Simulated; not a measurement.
A first try at a convergence test of the k-point mesh of In2Te3, space group R-3m, using the DFT code, driven from Python.

Run as a notebook:

In [1]:
```python
import dft as az
import numpy as np
```

In [2]:
```python
vectors = np.array([
    [2.17409861, 1.25521642, 9.78902393],
    [-2.17409861, 1.25521642, 9.78902393],
    [0.0, -2.51043284, 9.78902393],
])
system = (
    az.Lattice.of(vectors)
    .atom("In", [0.599292, 0.599292, 0.599292])
    .atom("In", [0.400708, 0.400708, 0.400708])
    .atom("Te", [0.214486, 0.214486, 0.214486])
    .atom("Te", [0.785514, 0.785514, 0.785514])
    .atom("Te", [0.0, 0.0, 0.0])
)
```

In [3]:
```python
calc = (
    system.calculation()
    .occupations(az.OccupationsMethod.FIXED)
    .functional(az.Functional.PBESOL)
)

rows = []
for value in [1.0, 0.6, 0.4, 0.3]:
    r = calc.kpoints(spacing=value).run(threads=1, pin="off").report
    rows.append((value, r["free_energy_ev"] / len(r["lattice"]["sites"]), r["n_iterations"], r["n_kpoints"]))
```
```text
DeckWarning: basis.ecutwfc = 420 eV, auto-derived from the records' recommended cutoffs: set by In (normal level)
RunWarning: iter 1: σ=0 fill of 37 bands saw a band overlap (occupied 8.0686 eV > unoccupied 7.7806 eV) — on an unconverged iterate often a transient of an unconverged empty band; one that stands at the close is told there (band_overlap_at_count); if the run fails to converge, the spectrum is likely genuinely metallic at σ=0 — use a smearing of finite width or the tetrahedron method (which not [...]
RunWarning: the bands overlap at the fill by count (37 filled at each k-point of a channel): the highest filled level, 8.105062 eV at k-index 0, stands 0.3052 eV over the lowest empty one, 7.799854 eV at k-index 1, so that a fill of the lowest levels lies lower and no gap is reported. A metal, or a carrier in a host's bands, wants a smearing of finite width or the tetrahedron method [...]
```

In [4]:
```python
print("spacing (1/A)   F/atom (eV)    iterations      k-points")
for row in rows:
    print(f"{str(row[0]):>12s}  {row[1]:12.5f}  {row[2]:12d}  {row[3]:12d}")
```
```text
spacing (1/A)   F/atom (eV)    iterations      k-points
         1.0   -6350.92368             7             4
         0.6   -6351.18450             8             6
         0.4   -6351.27478             8            19
         0.3   -6351.28111             8            32
```

In [5]:
```python
for row in rows[:-1]:
    shift = 1000 * (row[1] - rows[-1][1])
    print(f"{row[0]}: {shift:+.2f} meV/atom" + ("  (within 5 meV)" if abs(shift) < 5 else ""))
```
```text
1.0: +357.43 meV/atom
0.6: +96.61 meV/atom
0.4: +6.33 meV/atom
```

The session ran to its end, but the result can't be trusted. Why?

The fault: fixed occupations, though the bands overlap at this level of theory. Mended:

```diff
--- before
+++ after
@@
     system.calculation()
-    .occupations(az.OccupationsMethod.FIXED)
+    .occupations("fermi_dirac", width=0.1)
     .functional(az.Functional.PBESOL)
```

Run as a notebook:

(earlier cells as before)

```python
calc = (
    system.calculation()
    .occupations("fermi_dirac", width=0.1)
    .functional(az.Functional.PBESOL)
)

rows = []
for value in [1.0, 0.6, 0.4, 0.3]:
    r = calc.kpoints(spacing=value).run(threads=1, pin="off").report
    rows.append((value, r["free_energy_ev"] / len(r["lattice"]["sites"]), r["n_iterations"], r["n_kpoints"]))
```

    DeckWarning: basis.ecutwfc = 420 eV, auto-derived from the records' recommended cutoffs: set by In (normal level)

```python
print("spacing (1/A)   F/atom (eV)    iterations      k-points")
for row in rows:
    print(f"{str(row[0]):>12s}  {row[1]:12.5f}  {row[2]:12d}  {row[3]:12d}")
```

    spacing (1/A)   F/atom (eV)    iterations      k-points
             1.0   -6350.95600             8             4
             0.6   -6351.19830             7             6
             0.4   -6351.29093             6            19
             0.3   -6351.29610             6            32

```python
for row in rows[:-1]:
    shift = 1000 * (row[1] - rows[-1][1])
    print(f"{row[0]}: {shift:+.2f} meV/atom" + ("  (within 5 meV)" if abs(shift) < 5 else ""))
```

    1.0: +340.10 meV/atom
    0.6: +97.80 meV/atom
    0.4: +5.17 meV/atom

The structure comes from a database of computed cells and needn't be a stable or known phase. Warnings are shown shortened and without file and line. Shifts are counted from the finest mesh, which is itself no proven limit. Run time: 23 s on 1 thread of Arm Neoverse V1, on a shared host, peak memory 0.54 GiB.
